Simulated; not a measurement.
ZnHgTe2: competing structures

Theory: DFT PBE, scalar-relativistic, plane waves, PAW. Settings: cutoff 420 eV, Γ-centred meshes no coarser than 0.19 Å⁻¹ for metals and 0.3 Å⁻¹ for insulators (2π included), Gaussian smearing.

Temperature and zero-point effects are left out. Only the structures computed here compete, so a lower one can exist. For metals, differences of a few meV/atom aren't resolved. Spin–orbit coupling is left out. No run is spin-polarised.

| # | started from | space group | atoms | V (Å³/atom) | ΔE (meV/atom) | gap on mesh (eV) |
| --- | --- | --- | --- | --- | --- | --- |
| 1 | database cell | P-4m2 (No. 115) | 4 | 33.0 | 0 | 0.00 |
| 2 | database cell | R3m (No. 160) | 4 | 33.0 | 9 | 0.00 |
| 3 | sites of a reported KNbS2 cell, changed | P6_3/mmc (No. 194) | 8 | 27.0 | 297 | 0.00 |

The lowest structure: Space group P-4m2 (No. 115), tetragonal, a = 4.521 Å, c = 6.452 Å. Zn is coordinated by 4 Te at 2.70 Å; Hg is coordinated by 4 Te at 2.86 Å; Te is coordinated by 2 Zn at 2.70 Å and 2 Hg at 2.86 Å. Its energy against the elements is -0.30 eV/atom. Formation energies are uncorrected and refer to the lowest elemental structures computed at the same level.

```xyz
4
Lattice="4.5205 0.0000 0.0000 0.0000 4.5205 0.0000 0.0000 0.0000 6.4523" Properties=species:S:1:pos:R:3 pbc="T T T"
Zn    2.2603    2.2603    3.2262
Hg    0.0000    0.0000    0.0000
Te    0.0000    2.2603    1.7525
Te    2.2603    0.0000    4.6998
```

The second: Space group R3m (No. 160), trigonal, a = 4.533 Å, c = 22.270 Å. Around Zn lie 4 Te at 2.67–2.74 Å; around Hg lie 4 Te at 2.84–2.85 Å; Te on Wyckoff site a (1 atom of the primitive cell) is coordinated by 3 Zn at 2.74 Å and 1 Hg at 2.85 Å; around Te on Wyckoff site a (1 atom of the primitive cell) lie 1 Zn at 2.67 Å and 3 Hg at 2.84 Å.

(1) At what pressure would number 3, the only denser structure, take over if both were incompressible?

Results:

(1) ΔE/ΔV is 297 meV/atom over 32.96 − 26.95 Å³/atom, about 7.9 GPa. This crude estimate ignores compression.

Cost: 10 of the runs behind this needed 10 s to 7.9 min of wall time each (median 1.7 min), on 1 to 2 threads of Arm Neoverse V1 or Intel Xeon 6975P-C (Granite Rapids), where recorded. Some hosts were shared, so the times are rough. The program was a development build.
